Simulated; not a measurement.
## Relaxing CoMoP₂

Computed with DFT PBE, scalar-relativistic, plane waves, PAW. Cutoff 420 eV, Γ-centred k mesh, Gaussian smearing, no spin polarisation in the final step.

This is the end of a relaxation of cell and atoms.

```
Co Mo P
1.0
     3.30612    0.00000    0.00000
    -1.65306    2.86319    0.00000
     0.00000    0.00000   11.16858
Co Mo P
2 2 4
Cartesian
  0.0000 0.0000 0.0000
  0.0000 0.0000 5.5843
  0.0000 0.0000 2.7921
  0.0000 0.0000 8.3764
  0.0000 1.9088 1.2138
  1.6531 0.9544 9.9548
  1.6531 0.9544 6.7981
  0.0000 1.9088 4.3705
```

Energies over the elements count from the elements' standard structures at the same level, with no empirical corrections.

Question: What space group does it have?

Answer: P6_3/mmc (No. 194). Conventional cell: a = 3.306 Å, c = 11.169 Å. Around Co lie 6 P at 2.26 Å; Mo has 6 P at 2.48 Å and 2 Co at 2.79 Å (next Mo at 3.31 Å); P has 3 Co at 2.26 Å and 3 Mo at 2.48 Å.

Question: How far does it lie from the elements in energy?

Answer: -0.65 eV/atom.

Question: Is it a metal?

Answer: Yes, bands cross the Fermi level on the 12×12×4 mesh.

The final run used a 12×12×4 mesh on its 8-atom cell and 0.10 eV smearing. The k mesh leaves about 4 meV/atom of noise in metals.

Cost: 2 runs of about 4.5 core-minutes in all, on AMD EPYC 7571 (shared hosts).